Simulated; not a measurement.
# Sr2GaSbO6: the cell at several levels of theory

One table from this session's results is given with a row withheld; the runs are named, their logs left out.

Code: an electronic-structure code. PAW datasets, plane waves, zero pressure. Calculated at 0 K for a non-magnetic cell.

## The cell

The symmetry is I4/m (No. 87, tetragonal); conventional cell a = 5.595 Å, c = 8.106 Å, 12.69 Å³ an atom. Sr has 8 O at 2.61–2.80 Å; Ga has 6 O at 2.00–2.04 Å; Sb has 6 O at 2.01 Å; O has 1 Ga at 2.00 Å and 1 Sb at 2.01 Å and 2 Sr at 2.61 Å; O has 1 Sb at 2.01 Å and 1 Ga at 2.04 Å and 4 Sr at 2.80 Å.

The structure in full:

```cif
data_structure
_symmetry_space_group_name_H-M 'I4/m'
_symmetry_Int_Tables_number 87
_cell_length_a 5.5946
_cell_length_b 5.5946
_cell_length_c 8.1060
_cell_angle_alpha 90.000
_cell_angle_beta 90.000
_cell_angle_gamma 90.000
_cell_volume 253.71
loop_
_atom_site_label
_atom_site_type_symbol
_atom_site_symmetry_multiplicity
_atom_site_Wyckoff_symbol
_atom_site_fract_x
_atom_site_fract_y
_atom_site_fract_z
_atom_site_occupancy
Sr1 Sr 4 d 0.00000 0.50000 0.25000 1
Ga1 Ga 2 a 0.00000 0.00000 0.00000 1
Sb1 Sb 2 b 0.50000 0.50000 0.00000 1
O1 O 8 h 0.70861 0.79195 0.00000 1
O2 O 4 e 0.50000 0.50000 0.24791 1
```

The first run:

The input, input.yaml:

```yaml
crystal:
  lattice:
    - [-2.797294, 2.797294, 4.052986]
    - [2.797294, -2.797294, 4.052986]
    - [2.797294, 2.797294, -4.052986]
  atoms:
    - { symbol: Sr, position: [0.75, 0.25, 0.5] }
    - { symbol: Sr, position: [0.25, 0.75, 0.5] }
    - { symbol: Ga, position: [0.0, 0.0, 0.0] }
    - { symbol: Sb, position: [0.5, 0.5, 0.0] }
    - { symbol: O, position: [0.791948, 0.708613, 0.500561] }
    - { symbol: O, position: [0.291387, 0.791948, 0.083335] }
    - { symbol: O, position: [0.708613, 0.208052, 0.916665] }
    - { symbol: O, position: [0.208052, 0.291387, 0.499439] }
    - { symbol: O, position: [0.747908, 0.747908, 0.0] }
    - { symbol: O, position: [0.252092, 0.252092, 0.0] }
kpoints:
  mp_grid: { grid: [6, 6, 6] }
hamiltonian:
  xc: pbe
scf:
  occupations: { method: fermi_dirac, width: 0.02 }
relax:
  f_tol: 0.005
  cell: {}
output:
  write_density: true
  write_potential: true
  elf: true
  volumetric_format: npy
```

Run with:

```bash
$ dft run input.yaml --threads 4 --pin off --max-ram 7372MiB --backend cpu --events-out ev --progress --plain --runs-dir out
```

Steps of the session up to this table: Relaxing with PBE; Relaxing with r2SCAN; PBEsol: cell and atoms; LDA: cell and atoms.

One table of the session follows, with a row left open; its other results are not shown here.

| level | a (Å) | c (Å) | volume (Å³/atom) |
| --- | --- | --- | --- |
| PBE | 5.589 | 8.107 | 12.664 |
| r2SCAN | ? | ? | ? |
| PBEsol | 5.519 | 7.997 | 12.178 |
| LDA | 5.461 | 7.911 | 11.795 |

Q: Estimate the row for r2SCAN from the others.

As computed: a (Å): 5.535; c (Å): 7.963; volume (Å³/atom): 12.196. In the column «a (Å)» it lies between PBEsol (5.519) and PBE (5.589).

From the start to the first minimum the volume moved by -0.2 %. LDA gives the smallest cell and PBE the largest; they differ by 7.4 % in volume, a mean of 2.4 % in length.

Wall time of the runs with 10 atoms in the input: PBE relaxation, 23 s; PBEsol relaxation, 28 s; LDA relaxation, 32 s; r2SCAN relaxation, 46 s. They ran on 4 threads of Arm Neoverse V1. The times give a sense of scale, and aren't a controlled comparison. The hosts were shared with other jobs. The program was a development build.
